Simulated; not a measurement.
Input and command of a calculation (plane waves; scalar-relativistic PAW potentials unless the input names others):

```yaml
crystal:
  lattice:
    - [-2.0300538, 2.0300538, 4.9095942728]
    - [2.0300538, -2.0300538, 4.9095942728]
    - [2.0300538, 2.0300538, -4.9095942728]
  atoms:
    - { symbol: "Y", position: [0.0, 0.0, 0.0] }
    - { symbol: Si, position: [0.3840796187, 0.3840796187, 0.0] }
    - { symbol: Si, position: [0.6159203813, 0.6159203813, 0.0] }
    - { symbol: Pd, position: [0.75, 0.25, 0.5] }
    - { symbol: Pd, position: [0.25, 0.75, 0.5] }
basis:
  ecutwfc: 420
kpoints:
  mp_grid: { grid: [12, 12, 12] }
hamiltonian:
  xc: pbe
scf:
  occupations: { method: gaussian, width: 0.1 }
  initial_density: { chi_scale: 0.3 }
output:
  forces: true
  eigenvalues: true
  stress: true
relax:
  adjacent_minimum: "off"
  f_tol: 0.01
  max_steps: 30
  cell: { stress_tol: 0.1, fix: [volume] }
```

```bash
dft run input.yaml --threads 1 --pin off --max-ram 2560MiB --backend cpu --events-out ev --progress --plain --runs-dir out
```

Abridged log:
```
Basis set: ecut = 420 eV, 1621 PW (Γ), exchange–correlation on 80×80×80 points (8 copies of the dense FFT grid, shifted against one another)
Bands: 33, of which v1, the nominal top of the filled ones, is band 28 counted from 1 (27 counted from 0)
Symmetry: 16 space group operations
k-points: 163 of 1728
SCF iter   1: F=—  HF=-19158.968264 eV  |F-HF|=—  |Δ(HF+E_count)|=         —  Δρ=6.65e-1  dr2=9.11e2  ethr=3.10e-3  ⟨swp⟩=5.9  Hψ=22406  notcnv=0
SCF iter   2: F=—  HF=-19072.429690 eV  |F-HF|=—  |Δ(HF+E_count)|=    8.65e1  Δρ=9.34e-2  dr2=8.55e0  ethr=3.10e-3  ⟨swp⟩=5.2  Hψ=16543  notcnv=0  defer=136
SCF iter   3: F=—  HF=-19071.441741 eV  |F-HF|=—  |Δ(HF+E_count)|=   9.88e-1  Δρ=4.33e-2  dr2=4.09e0  ethr=3.10e-3  ⟨swp⟩=3.1  Hψ=11819  notcnv=0  defer=121
SCF iter   4: F=—  HF=-19070.716106 eV  |F-HF|=—  |Δ(HF+E_count)|=   7.26e-1  Δρ=1.17e-2  dr2=4.60e-1  ethr=3.10e-3  ⟨swp⟩=3.6  Hψ=12287  notcnv=0  defer=116
SCF iter   5: F=—  HF=-19070.617888 eV  |F-HF|=—  |Δ(HF+E_count)|=   9.82e-2  Δρ=5.47e-3  dr2=6.65e-2  ethr=8.36e-4  ⟨swp⟩=3.4  Hψ=7810  notcnv=0  defer=121
SCF iter   6: F=—  HF=-19070.605886 eV  |F-HF|=—  |Δ(HF+E_count)|=   1.20e-2  Δρ=1.59e-3  dr2=5.66e-3  ethr=1.21e-4  ⟨swp⟩=2.0  Hψ=6359  notcnv=0  defer=117
SCF iter   7: F=—  HF=-19070.604667 eV  |F-HF|=—  |Δ(HF+E_count)|=   1.22e-3  Δρ=3.24e-4  dr2=1.21e-4  ethr=1.03e-5  ⟨swp⟩=2.1  Hψ=8270  notcnv=0  defer=117
SCF iter   8: F=—  HF=-19070.604635 eV  |F-HF|=—  |Δ(HF+E_count)|=   3.15e-5  Δρ=5.82e-5  dr2=5.99e-6  ethr=2.21e-7  ⟨swp⟩=2.0  Hψ=8423  notcnv=0  defer=117
   ...
SCF iter   4: F=—  HF=-19070.606758 eV  |F-HF|=—  |Δ(HF+E_count)|=   2.45e-5  Δρ=7.41e-5  dr2=3.75e-6  ethr=2.47e-7  ⟨swp⟩=2.1  Hψ=7144  notcnv=0
SCF iter   5: F=-19070.606757 eV  HF=-19070.606757 eV  |F-HF|=1.91e-8  |Δ(HF+E_count)|=   1.05e-6  Δρ=1.37e-5  dr2=1.32e-7  ethr=5.48e-10  ⟨swp⟩=3.7  Hψ=23265  notcnv=0
SCF 3 converged in 5 iterations: F = -19070.606757 eV  dr2 = 1.32e-7
relax step   3: F+E_penalty+E_count = -19070.60675677 eV  Δ(F+E_penalty+E_count) = -5.402e-4 eV  max|allowed force component| = 4.846e-3 eV/Å  Δτ_max = 0.0062 Å  P = +9.209 GPa  Ω = 80.932 Å³  energy of the carried Pulay correction = +7.451e-18 eV  fix = [volume]  reactions: volume +9.209 GPa (5 SCF iters, dr2 threshold 3.02e-7 eV, accepted)
Initial wavefunctions: pseudopotential atomic-orbital guess (no wavefunctions were taken with the density)
SCF iter   1: F=—  HF=-19070.606743 eV  |F-HF|=—  |Δ(HF+E_count)|=         —  Δρ=6.54e-5  dr2=2.26e-7  ethr=7.17e-8  ⟨swp⟩=3.1  Hψ=35288  notcnv=0
SCF iter   2: F=—  HF=-19070.606757 eV  |F-HF|=—  |Δ(HF+E_count)|=   1.34e-5  Δρ=3.36e-5  dr2=8.63e-8  ethr=4.10e-10  ⟨swp⟩=2.1  Hψ=7487  notcnv=0
SCF iter   3: F=—  HF=-19070.606760 eV  |F-HF|=—  |Δ(HF+E_count)|=   3.05e-6  Δρ=3.47e-6  dr2=1.10e-8  ethr=1.57e-10  ⟨swp⟩=2.4  Hψ=7535  notcnv=0
SCF iter   4: F=—  HF=-19070.606760 eV  |F-HF|=—  |Δ(HF+E_count)|=   7.74e-9  Δρ=1.99e-6  dr2=2.90e-9  ethr=2.00e-11  ⟨swp⟩=2.0  Hψ=7370  notcnv=0
SCF iter   5: F=—  HF=-19070.606760 eV  |F-HF|=—  |Δ(HF+E_count)|=   2.80e-9  Δρ=5.97e-7  dr2=2.97e-10  ethr=5.27e-12  ⟨swp⟩=2.3  Hψ=7709  notcnv=0
SCF iter   6: F=-19070.606760 eV  HF=-19070.606760 eV  |F-HF|=1.82e-11  |Δ(HF+E_count)|=  2.95e-10  Δρ=1.45e-7  dr2=1.38e-11  ethr=1.00e-12  ⟨swp⟩=4.0  Hψ=17385  notcnv=0
SCF 4 converged in 6 iterations: F = -19070.606760 eV  dr2 = 1.38e-11
SCF converged after 6 iterations
Free energy (F): -19070.606760 eV
Harris-Foulkes:  -19070.606760 eV  (|F-HF|=1.82e-11)
Internal energy: -19070.595358 eV  (E = F + TS)
E sigma→0 (E₀):  -19070.601059 eV
Entropy (-TS):   -0.011402 eV (-2.280 meV/atom)
Fermi energy:    15.217728 eV
--- Forces (eV/Å), atoms counted from 1 ---
  atom   1  Y      0.00000000     0.00000000     0.00000000
  atom   2  Si     0.00000000     0.00000000    -0.00463380
  atom   3  Si     0.00000000     0.00000000     0.00463380
  atom   4  Pd     0.00000000     0.00000000     0.00000000
  atom   5  Pd     0.00000000     0.00000000     0.00000000
--- Stress (GPa, compression-positive) ---
        9.207715       0.000000       0.000000
        0.000000       9.207715       0.000000
        0.000000       0.000000       9.211162
  P = ⅓ Tr σ = 9.2089 GPa (92.089 kbar)
--- Relaxed structure (3 steps of the walk, 3 accepted, 1 SCFs on fresh bases) ---
  F+E_penalty+E_count = -19070.60675986 eV   max|allowed force component| = 4.634e-3 eV/Å   (the final SCF, on the basis selected at the relaxed cell)
  cell:  # Å, volume = 80.9321 Å³
    - [-2.02270202, 2.02270202, 4.94534823]
    - [2.02270202, -2.02270202, 4.94534823]
    - [2.02270202, 2.02270202, -4.94534823]
  atoms:
    - { symbol: Y, position: [0.0, 0.0, 0.0] }
    - { symbol: Si, position: [0.38528156, 0.38528156, 0.0] }
    - { symbol: Si, position: [0.61471843, 0.61471843, 0.0] }
    - { symbol: Pd, position: [0.75, 0.25, 0.5] }
    - { symbol: Pd, position: [0.25, 0.75, 0.5] }
```

Apart from outputs and empty bands, the input differs from a reference run on usual settings in scf.initial_density.chi_scale: not typed → 0.3. The reference, at the same start, ended its own course with pressure 9.21 GPa, largest force 0.005 eV/Å, no gap on the mesh. This run converged in 26 SCF iterations over all its steps (reference: 22) with an energy at zero smearing within 0.01 meV/atom of the reference's, pressure 9.21 GPa, largest force 0.005 eV/Å, no gap on the mesh.

The run took 100 s on 1 thread of Arm Neoverse V2, with other jobs on the host, peak memory 0.6 GiB.